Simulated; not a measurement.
A plane-wave DFT run (scalar-relativistic PAW potentials unless the input names others): input and command.

```yaml
crystal:
  lattice:
    - [3.2078136921, 0.0, 0.0]
    - [0.0, 3.2078136921, 0.0]
    - [0.0, 0.0, 26.9389338506]
  atoms:
    - { symbol: P, position: [0.0, 0.5, 0.3155284484] }
    - { symbol: B, position: [0.5, 0.5, 0.3576286078] }
    - { symbol: P, position: [0.5, 0.0, 0.3997287671] }
    - { symbol: B, position: [0.0, 0.0, 0.4418289264] }
    - { symbol: P, position: [0.0005064495, 0.5, 0.4837543329] }
    - { symbol: B, position: [0.500346976, 0.5, 0.5255075985] }
    - { symbol: P, position: [0.5010171083, 0.0, 0.5684952213] }
    - { symbol: B, position: [0.0010673267, 0.0, 0.6082403336] }
    - { symbol: Cu, position: [1.0014312415, 0.5, 0.6530296911], spin: 1.0 }
basis:
  ecutwfc: 500
kpoints:
  mp_grid: { grid: [8, 8, 1] }
hamiltonian:
  xc: r2scan
scf:
  occupations: { method: gaussian, width: 0.05 }
  mixing: { algorithm: broyden, beta: 1.5, ndim: 1, preconditioner: none }
  max_iter: 80
output:
  forces: true
  eigenvalues: true
magnetization:
  spin_polarized: true
efield:
  axis: 3
  dipole_correction: true
  ramp_width: 0.04
```

```bash
dft run input.yaml --threads 2 --pin off --max-ram 5120MiB --backend cpu --events-out ev --progress --plain --runs-dir out
```

Task: What is wrong with this input?

Result: The program refuses it, because of mixing far too strong (scf.mixing: not typed → {"algorithm": "broyden", "beta": 1.5, "ndim": 1, "preconditioner": "none"}). Without that key it is accepted.

Abridged log:
```
Error: invalid value for `scf.mixing.beta`: must be finite and in (0, 1]; got 1.5
```